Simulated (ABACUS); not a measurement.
# WN2 under changes of volume

One of the cells (13.180 Å³/atom); the others are scaled copies at fixed shape and fractional positions:

```
W N
1.0
     1.44500    0.83427    5.46667
    -1.44500    0.83427    5.46667
     0.00000   -1.66854    5.46667
W N
1 2
Direct
  0.00000 0.00000 0.00000
  0.82300 0.82300 0.82300
  0.17700 0.17700 0.17700
```

| Property | Result |
| --- | --- |
| Program | ABACUS 3.10.1 |
| Functional | PBE |
| Potentials or basis | PseudoDojo NC SR 0.4.1 PBE standard |
| Cutoff | 1143 eV |
| Density cutoff | 4572 eV |
| Basis | plane waves |
| k mesh | 11 × 11 × 11 |
| Occupations | fermi-dirac, width 0.05 eV |
| Spin | no spin polarisation |

| volume (Å³/atom) | energy over the lowest point (meV/atom) | pressure (GPa) | largest force (eV/Å) |
| --- | --- | --- | --- |
| 12.390 | 0.00 | -11.3 | 0.638 |
| 12.653 | 20.75 | -14.0 | 0.540 |
| 12.917 | 45.78 | -16.4 | 0.452 |
| 13.180 | 74.65 | -18.6 | 0.371 |
| 13.444 | 106.97 | -20.6 | 0.296 |
| 13.708 | ? | ? | ? |
| 13.971 | 180.42 | -23.8 | 0.157 |

Problem. What does the run at 13.708 Å³/atom give?

Solution. Energy over the lowest point 142.34 meV/atom; pressure -22.3 GPa; largest force 0.225 eV/Å.

Worked out: A Birch-Murnaghan fit of order 3 (a polynomial in V^(-2/3)) to the other rows has no minimum within the range. It gives 142.40 meV/atom at 13.708 Å³/atom, against the run's 142.34, and -dE/dV = -22.4 GPa, against -22.3.

Energies are extrapolated to zero smearing.

Time and hardware: 7 timed runs behind this (PBE equation of state; inputs of 3 atoms) needed 81 s to 2.1 min of wall time each (median 89 s), on 4 MPI ranks of AMD EPYC 7R43 (Zen 3). Launch command: `OMP_NUM_THREADS=1 mpirun -np 4 abacus > log`. The hosts were shared, so the times are rough.
